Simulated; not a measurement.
TiAs: the effect of functional

Crystal: TiAs.

```
As Ti
1.0
     3.68019    0.00000    0.00000
    -1.84009    3.18714    0.00000
     0.00000    0.00000    6.02367
As Ti
2 2
Cartesian
  0.0000 2.1248 1.5059
  1.8401 1.0624 4.5178
  0.0000 0.0000 0.0000
  0.0000 0.0000 3.0118
```

The cell is a database's computed one.

Alike in all runs:

| Item | Value |
| --- | --- |
| Program | unnamed code |
| Task | band structure |
| Potentials or basis | all-electron LAPW, scalar-relativistic |
| Cutoff | 244 eV (chosen from the basis error) |
| Basis error allowed | 0.002 eV/atom |
| k mesh | 8 × 8 × 5 |
| Occupations | fermi-dirac, width 0.05 eV |
| Spin | no spin polarisation |

```tsv
functional	pressure (GPa)
PBEsol	?
LDA	-6.7
r2SCAN	-0.2
```

**Question.** What does the run with functional PBEsol give?

**Answer.** Pressure -3.5 GPa.

Timing: 3 timed runs behind this (inputs of 4 atoms) took 38 to 43 s of wall time each, on 2 threads of AMD EPYC 7R43 (Zen 3). The hosts were shared, so the times are rough. The program was a development build.
